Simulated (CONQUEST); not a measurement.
The system is ZnS.

```
Zn S
1.0
     3.82121    0.00000    0.00000
     0.00000    3.82121    0.00000
     0.00000    0.00000    5.40400
Zn S
2 2
Direct
  0.00000 0.50000 0.25000
  0.50000 0.00000 0.75000
  0.00000 0.00000 0.00000
  0.50000 0.50000 0.50000
```

Base run:

```yaml
Program: CONQUEST 1.3
Functional: PBE
Potentials_or_basis: PseudoDojo NC PBE, DZP, grid cutoff 120 Ha
k_mesh: 7 × 7 × 5
Occupations: fermi-dirac, width 0.05 eV
Spin: no spin polarisation
```

Its results: band gap on the k mesh 2.34 eV; pressure 4.2 GPa.

Task: After a change of settings the same cell gave: band gap on the k mesh 2.48 eV; pressure 5.1 GPa. Which change was it?
A. potentials or basis from PseudoDojo NC PBE, DZP, grid cutoff 120 Ha to PseudoDojo NC PBE, SZ, grid cutoff 120 Ha
B. potentials or basis from PseudoDojo NC PBE, DZP, grid cutoff 120 Ha to PseudoDojo NC PBE, DZ, grid cutoff 120 Ha
C. potentials or basis from PseudoDojo NC PBE, DZP, grid cutoff 120 Ha to PseudoDojo NC PBE, SZP, grid cutoff 120 Ha

Result: C.

Caveats: the basis of atomic orbitals isn't converged, which shifts pressures, moduli and gaps; the run breaks the cell's symmetry a little; the box holds several primitive cells, so bands are folded and the points are those of the box's own zone (some runs); the atomic basis is small (some runs); an odd mesh through Γ misses points on the zone boundary, where band edges often lie (some runs).

Time and hardware: 8 timed runs behind this (PBE single point) took 9.1 to 56 s of wall time each (median 24 s), on one thread of various AMD EPYC and Intel Xeon processors. Launch command: `Conquest`. The hosts were shared with other jobs, which can slow a run.
